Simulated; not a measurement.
Input, command and steps of a relaxation.

```yaml
crystal:
  lattice:
    - [1.594030058, 0.9203136831, 7.9652816906]
    - [-1.594030058, 0.9203136831, 7.9652816906]
    - [0.0, -1.8406273662, 7.9652816906]
  atoms:
    - { symbol: Hf, position: [0.999074, 0.999074, 0.999074] }
    - { symbol: Hf, position: [0.776915, 0.776915, 0.776915] }
    - { symbol: Hf, position: [0.222894, 0.222894, 0.222894] }
    - { symbol: "N", position: [0.387516, 0.387516, 0.387516] }
    - { symbol: "N", position: [0.502501, 0.502501, 0.502501] }
basis:
  ecutwfc: 420
kpoints:
  mp_grid: { grid: [12, 12, 12] }
hamiltonian:
  xc: pbe
scf:
  occupations: { method: gaussian, width: 0.1 }
output:
  forces: true
  stress: true
  eigenvalues: true
relax:
  adjacent_minimum: "off"
  f_tol: 0.005
  max_steps: 80
  cell: { stress_tol: 0.05 }
```

```bash
dft run input.yaml --threads 1 --pin off --max-ram 2560MiB --backend cpu --events-out ev --progress --plain --runs-dir out
```

Theory: DFT PBE, scalar-relativistic, plane waves, PAW.

Of 7 frames 7 are shown, positions in Å and forces in eV/Å; the SCF threshold varies from step to step. Steps run on the plane waves of an earlier cell, with a Pulay correction in the pressure. The basis is chosen afresh for the last frame, the zero of the energies, and at times for earlier ones too; energy and pressure step there, also at an unchanged geometry. The mark taken_back stands on steps that the optimiser undid.

```xyz
5
Lattice="1.5940 0.9203 7.9653 -1.5940 0.9203 7.9653 0.0000 -1.8406 7.9653" Properties=species:S:1:pos:R:3:forces:R:3 pbc="T T T" step=1 free_energy_over_end_meV_per_atom=0.29 pressure_GPa=0.80
Hf    0.0000    0.0000   23.8737    0.0000    0.0000   -0.0325
Hf    0.0000    0.0000   18.5650    0.0000    0.0000    0.0340
Hf    0.0000    0.0000    5.3262    0.0000    0.0000   -0.0252
N     0.0000    0.0000    9.2600    0.0000    0.0000    0.0036
N     0.0000    0.0000   12.0077    0.0000    0.0000    0.0202
5
Lattice="1.6061 0.9273 7.9453 -1.6061 0.9273 7.9453 0.0000 -1.8545 7.9453" Properties=species:S:1:pos:R:3:forces:R:3 pbc="T T T" step=2 free_energy_over_end_meV_per_atom=1.73 pressure_GPa=-1.37 taken_back
Hf    0.0000    0.0000   23.8278    0.0000    0.0000   -0.1174
Hf    0.0000    0.0000   18.5213    0.0000    0.0000   -0.0404
Hf    0.0000    0.0000    5.2939    0.0000    0.0000    0.1392
N     0.0000    0.0000    9.2448    0.0000    0.0000   -0.1205
N     0.0000    0.0000   11.9719    0.0000    0.0000    0.1393
5
Lattice="1.5991 0.9232 7.9425 -1.5991 0.9232 7.9425 0.0000 -1.8465 7.9425" Properties=species:S:1:pos:R:3:forces:R:3 pbc="T T T" step=3 free_energy_over_end_meV_per_atom=0.16 pressure_GPa=0.06
Hf    0.0000    0.0000   23.8040    0.0000    0.0000    0.0379
Hf    0.0000    0.0000   18.5133    0.0000    0.0000   -0.0113
Hf    0.0000    0.0000    5.3098    0.0000    0.0000   -0.0481
N     0.0000    0.0000    9.2326    0.0000    0.0000   -0.0115
N     0.0000    0.0000   11.9757    0.0000    0.0000    0.0330
5
Lattice="1.5987 0.9230 7.9569 -1.5987 0.9230 7.9569 0.0000 -1.8460 7.9569" Properties=species:S:1:pos:R:3:forces:R:3 pbc="T T T" step=4 free_energy_over_end_meV_per_atom=0.16 pressure_GPa=-0.12
Hf    0.0000    0.0000   23.8506    0.0000    0.0000   -0.0179
Hf    0.0000    0.0000   18.5468    0.0000    0.0000   -0.0034
Hf    0.0000    0.0000    5.3159    0.0000    0.0000    0.0066
N     0.0000    0.0000    9.2508    0.0000    0.0000   -0.0127
N     0.0000    0.0000   11.9963    0.0000    0.0000    0.0273
5
Lattice="1.5986 0.9230 7.9544 -1.5986 0.9230 7.9544 0.0000 -1.8460 7.9544" Properties=species:S:1:pos:R:3:forces:R:3 pbc="T T T" step=5 free_energy_over_end_meV_per_atom=0.17 pressure_GPa=-0.05 taken_back
Hf    0.0000    0.0000   23.8409    0.0000    0.0000    0.0027
Hf    0.0000    0.0000   18.5382    0.0000    0.0000    0.0641
Hf    0.0000    0.0000    5.3136    0.0000    0.0000    0.0145
N     0.0000    0.0000    9.2495    0.0000    0.0000   -0.0472
N     0.0000    0.0000   11.9965    0.0000    0.0000   -0.0339
5
Lattice="1.5985 0.9229 7.9542 -1.5985 0.9229 7.9542 0.0000 -1.8457 7.9542" Properties=species:S:1:pos:R:3:forces:R:3 pbc="T T T" step=6 free_energy_over_end_meV_per_atom=0.13 pressure_GPa=-0.02
Hf    0.0000    0.0000   23.8407    0.0000    0.0000    0.0021
Hf    0.0000    0.0000   18.5403    0.0000    0.0000    0.0001
Hf    0.0000    0.0000    5.3149    0.0000    0.0000   -0.0016
N     0.0000    0.0000    9.2466    0.0000    0.0000   -0.0033
N     0.0000    0.0000   11.9941    0.0000    0.0000    0.0027
5
Lattice="1.5985 0.9229 7.9542 -1.5985 0.9229 7.9542 0.0000 -1.8457 7.9542" Properties=species:S:1:pos:R:3:forces:R:3 pbc="T T T" step=7 free_energy_over_end_meV_per_atom=0.00 pressure_GPa=-0.01
Hf    0.0000    0.0000   23.8407    0.0000    0.0000    0.0023
Hf    0.0000    0.0000   18.5403    0.0000    0.0000    0.0000
Hf    0.0000    0.0000    5.3149    0.0000    0.0000   -0.0018
N     0.0000    0.0000    9.2466    0.0000    0.0000   -0.0034
N     0.0000    0.0000   11.9941    0.0000    0.0000    0.0028
```

The run took 7.6 min on 1 thread of AMD EPYC 7R43 64-Core Processor (Zen 3) (shared host), peak memory 0.76 GiB.

Spin–orbit coupling is left out, which can shift energies with elements as heavy as these.